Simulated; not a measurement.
# Calculated ¹⁷O NMR of the central transition for Li6TeO6

Cell: a Materials Project structure (computed, not necessarily an observed phase), ions relaxed with PBE at fixed cell.

```cif
data_Li6TeO6
_symmetry_space_group_name_H-M 'R-3:H'
_symmetry_Int_Tables_number 148
_cell_length_a 7.8576
_cell_length_b 7.8576
_cell_length_c 6.9297
_cell_angle_alpha 90.000
_cell_angle_beta 90.000
_cell_angle_gamma 120.000
loop_
_atom_site_label
_atom_site_type_symbol
_atom_site_symmetry_multiplicity
_atom_site_Wyckoff_symbol
_atom_site_fract_x
_atom_site_fract_y
_atom_site_fract_z
Li Li 18 f 0.0318 0.2652 0.6741
Te Te 3 a 0.0000 0.0000 0.0000
O O 18 f 0.2727 0.4409 0.5040
```

One atom of each set is listed; the run and its k-mesh use a cell of 13 atoms with edges of 5.09, 5.09, 5.09 Å.

All values are calculated (DFT, PBE, plane waves and PAW, scalar-relativistic, 420 eV cutoff, Γ-centred 4×4×4 k-points, Fermi–Dirac smearing 0.02 eV), not measured.

¹⁷O has I = 5/2 and Q = -25.58 mb (Pyykkö 2018); at 7.05 T its Larmor frequency is ν₀ = 40.7 MHz. Only the quadrupole interaction is simulated: positions count from each site's isotropic chemical shift, and J coupling is left out, as are shift anisotropy and dipolar coupling, which fast spinning averages.

Task: Give C_Q, η, the quadrupolar product P_Q = |C_Q|(1 + η²/3)^½, the second-order isotropic shift and the breadth of the pattern (fast magic-angle spinning) for each O site.

Result: 

```json
{"site": "O", "first shell": "5 Li at 1.94–2.33 Å, 1 Te at 1.95 Å", "C_Q (MHz)": "-6.56", "η": "0.10", "P_Q (MHz)": "6.57", "δ_QIS (ppm)": "-156", "breadth (kHz)": "14.0"}
```

δ_QIS = −(ν_Q²/30ν₀²)[I(I+1) − 3/4](1 + η²/3) × 10⁶ ppm with ν_Q = 3|C_Q|/[2I(2I−1)]; it falls as 1/B₀² in ppm, and the breadth as 1/B₀ in kHz.

At O V_zz points along its one bond to Te (within 1°).

Without spin–orbit coupling the gradients at and beside Te can be off by some per cent, at some sites by more.

The relaxation (5 steps) took 27 s of wall time (28 s of CPU time) and 0.46 GiB at its peak, on 1 thread of Arm Neoverse V1 (aarch64; 8 cores open to the job, memory cap 2.5 GiB, no GPU), a shared host with a load of 0.5 a core.
